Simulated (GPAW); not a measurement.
# YN (Fm-3m) in GPAW: notebook, part 2 of 2

GPAW 26.7.0. Earlier steps stand in the parts before.

## (3) Single point, PBE

Input file run.py:

```python
from ase.dft.bandgap import bandgap
from ase.io import read, write
from ase.units import Bohr, GPa
from gpaw import GPAW, PW
from gpaw.elf import elf_from_dft_calculation

atoms = read('POSCAR')

calc = GPAW(mode=PW(800),
            xc='PBE',
            kpts={'size': (9, 9, 9), 'gamma': True},
            occupations={'name': 'methfessel-paxton', 'order': 0, 'width': 0.02},
            nbands=18,
            convergence={'density': 1e-05, 'energy': 1e-05},
            maxiter=150,
            txt='gpaw.txt')
atoms.calc = calc
energy = atoms.get_potential_energy()
forces = atoms.get_forces()
stress = atoms.get_stress()
calc.write('gs.gpw')
write('result.traj', atoms)
print(f'Energy: {energy:.6f} eV')
print('Forces (eV/A):')
print(forces.round(4))
print('Stress (GPa):', (stress / GPa).round(3))
print('Fermi level:', round(calc.get_fermi_level(), 4), 'eV')
print(f'Gap: {bandgap(calc)[0]:.4f} eV, direct: {bandgap(calc, direct=True)[0]:.4f} eV')

# fields on the real-space grid
write('density.cube', atoms, data=calc.get_pseudo_density() * Bohr**3)
write('potential.cube', atoms, data=calc.get_electrostatic_potential())
write('elf.cube', atoms, data=elf_from_dft_calculation(calc).data)
```

Input file POSCAR:

```
YN
1.0
    0.0000000000      2.4385000000      2.4385000000
    2.4385000000      0.0000000000      2.4385000000
    2.4385000000      2.4385000000      0.0000000000
Y N
1 1
Direct
    0.0000000000      0.0000000000      0.0000000000
    0.5000000000      0.5000000000      0.5000000000
```

Potentials or basis: GPAW PAW data sets (gpaw-data 1.2.1), pw.

On the command line:

```console
$ OMP_NUM_THREADS=1 python run.py
```

gpaw.txt:

```text
__  _  _
 | _ |_)|_||  |
 |__||  | ||/\| - 26.7.0

Input parameters:
  mode=PW(ecut=800.0),
  convergence={'density': 1e-05, 'energy': 1e-05},
  kpts=MonkhorstPack(size=(9, 9, 9), gamma=True),
  maxiter=150,
  nbands=18,
  occupations=Occupations(name='methfessel-paxton', order=0, width=0.02),
  xc=XC(name='PBE')

Diagonalizing LCAO Hamiltonian
Converting LCAO to pw mode

               N

       Y

Atoms  # Å, Bohr magnetons
|   | symbol |        x |        y |        z |    initial magnetic moments |
|---|--------|----------|----------|----------|-----------------------------|
| 0 |      Y | 0.000000 | 0.000000 | 0.000000 | ( 0.0000,  0.0000,  0.0000) |
| 1 |      N | 2.438500 | 2.438500 | 2.438500 | ( 0.0000,  0.0000,  0.0000) |

Unit cell  # Å
| periodic |        x |        y |        z |  lengths |    angles |
|----------|----------|----------|----------|----------|-----------|
|      yes | 0.000000 | 2.438500 | 2.438500 | 3.448560 | 60.000000 |
|      yes | 2.438500 | 0.000000 | 2.438500 | 3.448560 | 60.000000 |
|      yes | 2.438500 | 2.438500 | 0.000000 | 3.448560 | 60.000000 |

Number of symmetries: 48
Symmetry operations  # r_c * U_cc + t_c -> r_c
|    | kind |            matrix            |
|----|------|------------------------------|
|  0 |  σ   |  1, 0, 0,  1, 0,-1,  1,-1, 0 |
|  1 |  C2  |  1, 0, 0,  1,-1, 0,  1, 0,-1 |
|  2 |  E   |  1, 0, 0,  0, 1, 0,  0, 0, 1 |
|  3 |  σ   |  1, 0, 0,  0, 0, 1,  0, 1, 0 |
|  4 |  C4  |  1, 0,-1,  1, 0, 0,  1,-1, 0 |
|  5 |  S6  |  1, 0,-1,  1,-1, 0,  1, 0, 0 |
|  6 |  σ   |  1, 0,-1,  0, 1,-1,  0, 0,-1 |
|  7 |  C3  |  1, 0,-1,  0, 0,-1,  0, 1,-1 |
|  8 |  S6  |  1,-1, 0,  1, 0, 0,  1, 0,-1 |
|  9 |  C4  |  1,-1, 0,  1, 0,-1,  1, 0, 0 |
| 10 |  C3  |  1,-1, 0,  0,-1, 1,  0,-1, 0 |
| 11 |  σ   |  1,-1, 0,  0,-1, 0,  0,-1, 1 |
| 12 |  σ   |  0, 1, 0,  1, 0, 0,  0, 0, 1 |
| 13 |  C4  |  0, 1, 0,  0, 1,-1, -1, 1, 0 |
| 14 |  C3  |  0, 1, 0,  0, 0, 1,  1, 0, 0 |
| 15 |  S6  |  0, 1, 0, -1, 1, 0,  0, 1,-1 |
| 16 |  C2  |  0, 1,-1,  1, 0,-1,  0, 0,-1 |
| 17 |  σ   |  0, 1,-1,  0, 1, 0, -1, 1, 0 |
| 18 |  S4  |  0, 1,-1,  0, 0,-1,  1, 0,-1 |
| 19 |  C4  |  0, 1,-1, -1, 1, 0,  0, 1, 0 |
| 20 |  C3  |  0, 0, 1,  1, 0, 0,  0, 1, 0 |
| 21 |  σ   |  0, 0, 1,  0, 1, 0,  1, 0, 0 |
| 22 |  S6  |  0, 0, 1,  0,-1, 1, -1, 0, 1 |
| 23 |  C4  |  0, 0, 1, -1, 0, 1,  0,-1, 1 |
| 24 |  S4  |  0, 0,-1,  1, 0,-1,  0, 1,-1 |
| 25 |  C3  |  0, 0,-1,  0, 1,-1,  1, 0,-1 |
| 26 |  C2  |  0, 0,-1,  0,-1, 0, -1, 0, 0 |
| 27 |  S6  |  0, 0,-1, -1, 0, 0,  0,-1, 0 |
| 28 |  S4  |  0,-1, 1,  1,-1, 0,  0,-1, 0 |
| 29 |  C4  |  0,-1, 1,  0, 0, 1, -1, 0, 1 |
| 30 |  C2  |  0,-1, 1,  0,-1, 0,  1,-1, 0 |
| 31 |  σ   |  0,-1, 1, -1, 0, 1,  0, 0, 1 |
| 32 |  C3  |  0,-1, 0,  1,-1, 0,  0,-1, 1 |
| 33 |  S6  |  0,-1, 0,  0, 0,-1, -1, 0, 0 |
| 34 |  S4  |  0,-1, 0,  0,-1, 1,  1,-1, 0 |
| 35 |  C2  |  0,-1, 0, -1, 0, 0,  0, 0,-1 |
| 36 |  C2  | -1, 1, 0,  0, 1, 0,  0, 1,-1 |
| 37 |  S6  | -1, 1, 0,  0, 1,-1,  0, 1, 0 |
| 38 |  S4  | -1, 1, 0, -1, 0, 1, -1, 0, 0 |
| 39 |  C3  | -1, 1, 0, -1, 0, 0, -1, 0, 1 |
| 40 |  S6  | -1, 0, 1,  0, 0, 1,  0,-1, 1 |
| 41 |  C2  | -1, 0, 1,  0,-1, 1,  0, 0, 1 |
| 42 |  C3  | -1, 0, 1, -1, 1, 0, -1, 0, 0 |
| 43 |  S4  | -1, 0, 1, -1, 0, 0, -1, 1, 0 |
| 44 |  C2  | -1, 0, 0,  0, 0,-1,  0,-1, 0 |
| 45 |  i   | -1, 0, 0,  0,-1, 0,  0, 0,-1 |
| 46 |  σ   | -1, 0, 0, -1, 1, 0, -1, 0, 1 |
| 47 |  C2  | -1, 0, 0, -1, 0, 1, -1, 1, 0 |

BZ-sampling:
  Number of BZ points: 729
  Number of IBZ points: 35

  Monkhorst-Pack size: [9, 9, 9]
  Monkhorst-Pack shift: [0, 0, 0]

K-points  # in reciprocal-cell coordinates
|     |                                coordinates |     weight |
|-----|--------------------------------------------|------------|
|   0 | (  0.00000000,   0.00000000,   0.00000000) | 0.00137174 |
|   1 | (  0.11111111,   0.11111111,   0.00000000) | 0.00823045 |
|   2 | (  0.11111111,   0.11111111,   0.11111111) | 0.01097394 |
|   3 | (  0.22222222,   0.11111111,   0.11111111) | 0.01646091 |
|   4 | (  0.22222222,   0.22222222,   0.00000000) | 0.00823045 |
|   5 | (  0.22222222,   0.22222222,   0.11111111) | 0.03292181 |
|   6 | (  0.22222222,   0.22222222,   0.22222222) | 0.01097394 |
|   7 | (  0.33333333,   0.22222222,   0.11111111) | 0.03292181 |
|   8 | (  0.33333333,   0.22222222,   0.22222222) | 0.03292181 |
|   9 | (  0.33333333,   0.33333333,  -0.33333333) | 0.01646091 |
| ... |                                            |            |
|  34 | (  0.44444444,   0.44444444,   0.44444444) | 0.01097394 |

Plane wave coefficients: 1504
Cutoff: 800.0 eV

Spin-components: 1 (collinear spins)
Bands:           18
Projectors:      11
Spin-degeneracy: 2
Datatype:        complex128

Parallelization:
  kpt:    1
  domain: 1
  band:   1

Density:
  Valence electrons: 16.0
  Components: 1
  Grid points: [24 24 24]
  Charge: 0.0  # |e|

Potential:
  Grid points: [24 24 24]

species:
  Y:
    name:    Yttrium
    Z:       39.0
    valence: 11
    core:    28
    charge:  0.0  # [|e|]
    compensation charges:
      type: gauss
      rc: 0.40  # [Å]
      lmax: 2
    cutoffs:
      filter: 2.39  # [Å]
      core: 1.70  # [Å]
    projectors
    | kind |    occ | energy [eV] | rcut [Å] |
    |------|--------|-------------|----------|
    |   4s |  2.000 |     -47.973 |    1.328 |
    |   5s |  2.000 |      -4.101 |    1.328 |
    |   4p |  6.000 |     -27.921 |    1.318 |
    |   5p |  0.000 |      -1.441 |    1.318 |
    |   4d |  1.000 |      -2.517 |    1.286 |
    |    d |        |      24.695 |    1.286 |

    Using partial waves for Y as LCAO basis

  N:
    name:    Nitrogen
    Z:       7.0
    valence: 5
    core:    2
    charge:  0.0  # [|e|]
    compensation charges:
      type: gauss
      rc: 0.18  # [Å]
      lmax: 2
    cutoffs:
      filter: 1.11  # [Å]
      core: 0.96  # [Å]
    projectors
    | kind |    occ | energy [eV] | rcut [Å] |
    |------|--------|-------------|----------|
    |   2s |  2.000 |     -18.583 |    0.603 |
    |   2p |  3.000 |      -7.089 |    0.529 |
    |    s |        |       8.629 |    0.603 |
    |    p |        |      20.123 |    0.529 |
    |    d |        |       0.000 |    0.577 |

    Using partial waves for N as LCAO basis

Reference energy: -93573.105437  # eV

eigensolver:
  PPCG
  Converge bands: occupied
  niter=2

density mixing:
  MSR1-Mixer
  Pratt-step length: 0.05
  Maximum mixing coefficient: 0.75
  Old densities: 10
  SVD Regularization: 0.005
  Good broyden scale: 1.0
  Trust region scale: 1.0
  Backstep threshold: 4.0
  History deletion threshold: 6.0
  Fourier metric: weight=20.0, sigma=0.015

occupation numbers:
  Methfessel-Paxton:
    width: 0.0200  # eV
    order: 0

poisson solver:
  ecut: 6400.0  # eV

xc functional:
  name: PBE with 2 nearest neighbor stencil

convergence criteria:
- Maximum integral of absolute [dens]ity change: 1e-05 electrons / valence electron
- Maximum [total energy] change in last 3 cyles: 1e-05 eV / valence electron
- Maximum integral of absolute [eigenst]ate change: 4e-08 eV^2 / valence electron
maximum number of iterations: 150

SCF iterations
|iter     | |      energy | eigst |  dens |
|---------|-|-------------|-------|-------|
|iter:   1| |  -18.656896 | -0.25 |       |
|iter:   2| |  -17.963522 | -2.15 | -0.81 |
|iter:   3| |  -16.581854 | -1.26 | -0.88 |
|iter:   4| |  -16.577033 | -2.72 | -1.48 |
|iter:   5| |  -16.583679 | -3.03 | -1.67 |
|iter:   6| |  -16.583163 | -4.77 | -2.70 |
|iter:   7| |  -16.583182 | -5.79 | -3.19 |
|iter:   8| |  -16.583184c| -7.06 | -3.72 |
|iter:   9| |  -16.583184c| -7.52c| -4.51 |
|iter:  10| |  -16.583184c| -8.36c| -5.42c|

Converged in 10 steps
Energy contributions relative to reference atoms: (reference = -93573.105437)

Energy contributions:
  Kinetic:          15.737645
  Coulomb:         -15.756675
  Zero:             -0.189006
  External:          0.000000
  Xc:              -16.375149
  Entropy:          -0.000000
  Spinorbit:         0.000000
  ----------------------------
  Free energy:     -16.583184
  Extrapolated:    -16.583184

dipole moment: (-18.174317, -18.174317, -18.174317)  # |e|*Ang

Fermi level: 8.656
Eigenvalues  # (at kpt = [0.000, 0.000, 0.000])
| band index |      eig [eV] | occ [0-2] |
|------------|---------------|-----------|
|          0 |       -32.266 |     2.000 |
|          1 |       -11.931 |     2.000 |
|          2 |       -11.931 |     2.000 |
|          3 |       -11.931 |     2.000 |
|          4 |        -4.380 |     2.000 |
|          5 |         8.513 |     2.000 |
[... 8 lines left out ...]
|         14 |        19.419 |     0.000 |
|         15 |        31.931 |     0.000 |
|        ... |               |           |
|         17 |        31.931 |     0.000 |

Gap: 0.257 eV
Transition (v -> c):
  (s=0, k=0, n=7, [0.00, 0.00, 0.00]) -> (s=0, k=30, n=8, [0.44, 0.44, 0.00])
Direct/indirect transitions are different
Direct gap: 0.660 eV
Transition at: (s=0, k=30, n=7, [0.44, 0.44, 0.00])

Forces  # eV/Ang
|        x |        y |        z |
|----------|----------|----------|
|  0.00000 |  0.00000 |  0.00000 |  # Y    0
| -0.00000 | -0.00000 | -0.00000 |  # N    1

Stress tensor  # eV/Ang^3
|         x |         y |         z |
|-----------|-----------|-----------|
| -0.010854 | -0.000000 |  0.000000 |
| -0.000000 | -0.010854 |  0.000000 |
|  0.000000 |  0.000000 | -0.010854 |

# Writing to gs.gpw (mode='')
```

Results:

| Property | Result |
| --- | --- |
| Free energy | -16.5832 eV |
| Pressure | 1.7 GPa |
| Band gap on the k mesh | 0.26 eV, indirect (least direct gap 0.66 eV) |

Levels at points of the mesh, in eV from the valence-band top:
| k point | band 4 | band 5 | band 6 | band 7 | band 8 | band 9 | band 10 | band 11 | band 12 | band 13 |
| --- | --- | --- | --- | --- | --- | --- | --- | --- | --- | --- |
| (0.00, 0.00, 0.00) | -20.44 | -12.89 | 0.00 | 0.00 | 0.00 | 3.17 | 3.17 | 3.17 | 4.25 | 5.16 |

Caveat: an odd mesh through Γ misses points on the zone boundary, where band edges often lie.

## (4) Single point, LDA

Input file run.py:

```python
from ase import Atoms
from ase.dft.bandgap import bandgap
from ase.io import write
from ase.units import GPa
from gpaw import GPAW, PW

atoms = Atoms(['Y', 'N'],
              cell=[[0.0, 2.4385, 2.4385],
                    [2.4385, 0.0, 2.4385],
                    [2.4385, 2.4385, 0.0]],
              scaled_positions=[[0.0, 0.0, 0.0],
                                [0.5, 0.5, 0.5]],
              pbc=True)

calc = GPAW(mode=PW(800),
            xc='LDA',
            kpts={'size': (9, 9, 9), 'gamma': True},
            occupations={'name': 'methfessel-paxton', 'order': 0, 'width': 0.02},
            nbands=18,
            convergence={'density': 1e-05, 'energy': 1e-05},
            maxiter=150,
            txt='gpaw.txt')
atoms.calc = calc
energy = atoms.get_potential_energy()
forces = atoms.get_forces()
stress = atoms.get_stress()
calc.write('gs.gpw')
write('result.traj', atoms)
print(f'Energy: {energy:.6f} eV')
print('Forces (eV/A):')
print(forces.round(4))
print('Stress (GPa):', (stress / GPa).round(3))
print('Fermi level:', round(calc.get_fermi_level(), 4), 'eV')
print(f'Gap: {bandgap(calc)[0]:.4f} eV, direct: {bandgap(calc, direct=True)[0]:.4f} eV')
```

Potentials or basis: the program's PAW data sets (release 1.2.1) made for this functional, pw.

On the command line:

```console
$ OMP_NUM_THREADS=1 python run.py
```

The run converged. Its results:

| Quantity | Value |
| --- | --- |
| Free energy | -18.2677 eV |
| Pressure | -7.2 GPa |
| Band gap on the k mesh | 0.16 eV, indirect (least direct gap 0.56 eV) |

Levels at points of the mesh, in eV from the valence-band top:
```tsv
k point	band 5	band 6	band 7	band 8	band 9	band 10	band 11	band 12
(0.00, 0.00, 0.00)	-12.69	0.00	0.00	0.00	3.08	3.08	3.08	4.22
```

Caveat: an odd mesh through Γ misses points on the zone boundary, where band edges often lie.

## (5) The runs side by side

```csv
level,potentials or basis,smearing,gap on the mesh (eV),pressure (GPa)
PBE,"GPAW PAW data sets (gpaw-data 1.2.1), pw",gaussian 0.1 eV,0.26,1.7
PBE,"GPAW PAW data sets (gpaw-data 1.2.1), pw",gaussian 0.02 eV,0.26,1.7
LDA,"the program's PAW data sets (release 1.2.1) made for this functional, pw",gaussian 0.02 eV,0.16,-7.2
```

Alike in all rows: task single point; no spin polarisation; cell as given; k mesh 9 × 9 × 9; cutoff (eV) 800.

Caveats: an odd mesh through Γ misses points on the zone boundary, where band edges often lie.

Total energies depend on the potentials used, so only differences within one code and one set of settings carry meaning.
